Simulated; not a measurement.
## Polymorphs of Ta₃Si

Theory: DFT PBE, scalar-relativistic, plane waves, PAW. All cells share a 420 eV cutoff and Γ-centred k meshes spaced at most 0.3 Å⁻¹ (0.19 for metals, 2π included).

All energies are static (0 K, no zero-point motion). Only the structures computed here compete, so a lower one can exist. The k mesh leaves about 4 meV/atom of noise in metals. Spin–orbit coupling is left out. No run is spin-polarised.

| # | started from | space group | atoms | V (Å³/atom) | ΔE (meV/atom) | gap on mesh (eV) |
| --- | --- | --- | --- | --- | --- | --- |
| 1 | database cell | P4_2/n (No. 86) | 32 | 17.0 | 0 | 0.00 |
| 2 | A15 type | Pm-3n (No. 223) | 8 | 16.8 | 182 | 0.00 |
| 3 | Cu3Au (L1_2) type | Pm-3m (No. 221) | 4 | 17.0 | 292 | 0.00 |
| 4 | TiAl3 (D0_22) type | I4/mmm (No. 139) | 4 | 17.1 | 365 | 0.00 |
| 5 | sites of a reported ScCl3 cell | R-3 (No. 148) | 8 | 18.6 | 646 | 0.00 |

The lowest structure: Space group P4_2/n (No. 86), tetragonal, a = 10.218 Å, c = 5.211 Å. Ta on Wyckoff site g (8 atoms of the primitive cell) has 4 Si at 2.59–2.71 Å and 8 Ta at 2.88–3.17 Å; around Ta on Wyckoff site g (8 atoms of the primitive cell) lie 2 Si at 2.60–2.66 Å, 1 Ta at 2.70 Å and 11 Ta at 2.96–3.23 Å; Ta on Wyckoff site g (8 atoms of the primitive cell) has 2 Si at 2.58–2.66 Å, 1 Si at 2.84 Å and 10 Ta at 2.88–3.21 Å; Si has 9 Ta at 2.58–2.84 Å. Its energy against the elements is -0.44 eV/atom. Energies over the elements count from the lowest elemental structures computed at the same level, with no empirical corrections.

```xyz
32
Lattice="10.2181 0.0000 0.0000 0.0000 10.2181 0.0000 0.0000 0.0000 5.2112" Properties=species:S:1:pos:R:3 pbc="T T T"
Ta    6.6040    5.2970    1.4303
Ta    0.8765    4.0848    0.1593
Ta    8.3064    7.2906    2.6768
Ta    5.9856    9.1938    2.4464
Ta    0.1879    8.7232    4.0359
Ta    1.4949    0.1879    1.1753
Ta    7.0208    8.0366    5.1401
Ta    1.9117    2.9276    2.6768
Ta    2.1815    7.0208    0.0712
Ta    9.1938    4.2325    2.7649
Ta    2.9276    8.3064    2.5344
Ta    5.2970    3.6141    3.7809
Ta    4.9211    6.6040    3.7809
Ta   10.0302    1.4949    4.0359
Ta    3.1974    2.1815    5.1401
Ta    4.0848    9.3416    5.0520
Ta    8.0366    3.1974    0.0712
Ta    9.3416    6.1334    0.1593
Ta    6.1334    0.8765    5.0520
Ta    4.2325    1.0243    2.4464
Ta    8.7232   10.0302    1.1753
Ta    7.2906    1.9117    2.5344
Ta    3.6141    4.9211    1.4303
Ta    1.0243    5.9856    2.7649
Si    8.1234    9.9096    3.7502
Si    9.9096    2.0947    1.4610
Si    0.3086    8.1234    1.4610
Si    3.0143    4.8005    4.0667
Si    5.4176    3.0143    1.1446
Si    2.0947    0.3086    3.7502
Si    4.8005    7.2038    1.1446
Si    7.2038    5.4176    4.0667
```

The second: Space group Pm-3n (No. 223), cubic, a = 5.125 Å. Around Ta lie 2 Ta at 2.56 Å, 4 Si at 2.86 Å and 8 Ta at 3.14 Å; Si has 12 Ta at 2.86 Å.

Time and hardware: 9 of the runs behind this needed 1.4 s to 6.6 min of wall time each (median 43 s), on 1 to 4 threads of Arm Neoverse N1 or Intel Xeon 6975P-C (Granite Rapids), where recorded. Some hosts were shared, and the program was a development build.
